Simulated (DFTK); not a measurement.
Eu in DFTK: convergence with k mesh

Crystal: Eu.

```
Eu
1.0
     3.99281    0.00000    0.00000
    -1.31287    3.75898    0.00000
    -1.43509   -1.88224    3.25532
Eu
1
Direct
  0.98114 0.99755 0.99126
```

The cell isn't the ideal one: cell strained at random.

```yaml
Program: DFTK 0.8.2
Task: convergence study
Functional: PBEsol
Potentials_or_basis: PseudoDojo 0.4 nc-sr-04-3plus (PBE, 4f in the core)
Cutoff: 680 eV
k_mesh: 1 × 1 × 1
Occupations: gaussian, width 0.02 eV
Spin: no spin polarisation
```

These are the settings of the first run; the series varies k mesh, with any setting tied to it.

Hardware: 1 thread of Intel(R) Xeon(R) Platinum 8375C CPU @ 2.90GHz (Ice Lake), on a shared host.

| k mesh | energy less the tightest run, at zero smearing (meV/atom) | SCF cycles |
| --- | --- | --- |
| 1 × 1 × 1 | -3022.73 | 18 |
| 2 × 2 × 2 | -424.97 | 10 |
| 4 × 4 × 4 | -22.83 | 10 |
| 5 × 5 × 5 | 11.43 | 10 |
| 6 × 6 × 6 | 0.86 | 10 |
| 7 × 7 × 7 | -1.63 | 10 |
| 9 × 9 × 9 | 0.00 | 10 |

Not settled before the last step: the energy (to 1 meV/atom). Meshes of other sizes hit other points, so gaps and Fermi surfaces needn't settle smoothly. The tightest run that finished is the yardstick and may itself not be fully converged.

Caveat, for the tightest run too: the 4f electrons are frozen in the core as for a trivalent ion, so they carry no moment and show no levels, and Eu and Yb are often divalent. The run has no spin-orbit coupling, so splittings on Eu are missing.

Cost: 7 timed runs behind this needed 5.2 s to 5.4 min of wall time each (median 65 s), on one thread of Intel Xeon Platinum 8375C (Ice Lake). Launch command: `julia --threads=1 run.jl`. The machines were shared, so the times are rough.
